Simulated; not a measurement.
# In2O3: experiment and calculation

**Measured values to compare with.**

From “Fabrication and performance enhancement of an In2O3/BiVO4 heterojunction for N-butanol gas sensing applications”, 2024, pmc:11650617, for a powder of In2O3: band gap 3.08 eV (optical).

The results are compared with them further down.

Theory: DFT LDA, scalar-relativistic, plane waves, PAW.

Plane waves to 420 eV, a k mesh through Γ of 6×6×6 on the computed 10-atom cell and Gaussian smearing (0.02 eV); no spin polarisation.

Relaxed structure, symmetry kept:

Space group R-3c:H (No. 167). a = 5.462 Å, b = 5.462 Å, c = 14.372 Å, α = 90.00°, β = 90.00°, γ = 120.00°
```tsv
atom	site	symmetry	x	y	z
In	12c	3.	0.6667	0.3333	0.1910
O	18e	.2	0.6289	0.6667	0.4167
```

| Property | Result |
| --- | --- |
| Space group | R-3c (No. 167) |
| Volume per atom | 12.38 Å³ |
| Formation energy from the elements' standard states (uncorrected) | -1.861 eV/atom |
| Kohn–Sham band gap | 1.29 eV, indirect from (0.021, 0.021, 0.323) to Γ |
| Löwdin character of the top 1 eV of the valence band | O 2p 93 % |
| Löwdin character of the lowest 1 eV of the conduction band | In 5s 46 %, O 2s 26 %, O 2p 17 %, In 5p 8 % |
| Electron masses at the edge by Cartesian direction of the standard setting (m_e; degenerate bands sorted by energy; no spin-orbit coupling) | x: 0.17; y: 0.17; z: 0.17 |
| Hole masses at the edge by Cartesian direction of the standard setting (m_e; degenerate bands sorted by energy; no spin-orbit coupling) | x: 18; y: 3.2; z: 1.5 |
| Bulk modulus | 175 GPa |
| Its pressure derivative | 3.7 |
| Electronic dielectric constant xx, yy, zz of the standard setting (independent particles) | 5.2, 5.2, 5.0 |
| Bader charges (e) | In (4 in the cell) 1.80, O (6 in the cell) -1.20 |

Measured band gap of In2O3: 3.08 eV (optical; powder; the paper above). This calculation gives 1.29 eV (-1.79 eV). So large a miss may mean another phase, state or a wrong row. Kohn–Sham gaps of semilocal functionals fall short of measured ones as a rule; spin-orbit coupling, left out here, would usually lower the calculated gap of a compound with heavy elements.

This form isn't the usual stable structure of the compound. A gap measured on a powder or ceramic can differ from the single crystal's.

Run times: 14 of the runs behind this took 3.8 s to 5.2 min of wall time each (median 40 s), on 1 to 4 threads of Arm Neoverse V1 or Intel Xeon at 2.5 GHz (Skylake/Cascade Lake), where recorded. For example: LDA fixed-volume relaxation (7 runs), 36 to 67 s each on 2 threads; LDA single point, 96 s on 2 threads; LDA cell relaxation, 2.9 min on 2 threads. Launch command of the longest: `dft run input.yaml --threads 2 --pin off --max-ram 5120MiB --backend cpu --events-out ev --progress --plain --runs-dir out`. The times give a sense of scale, and aren't a controlled comparison. Some hosts were shared, and the program was a development build.
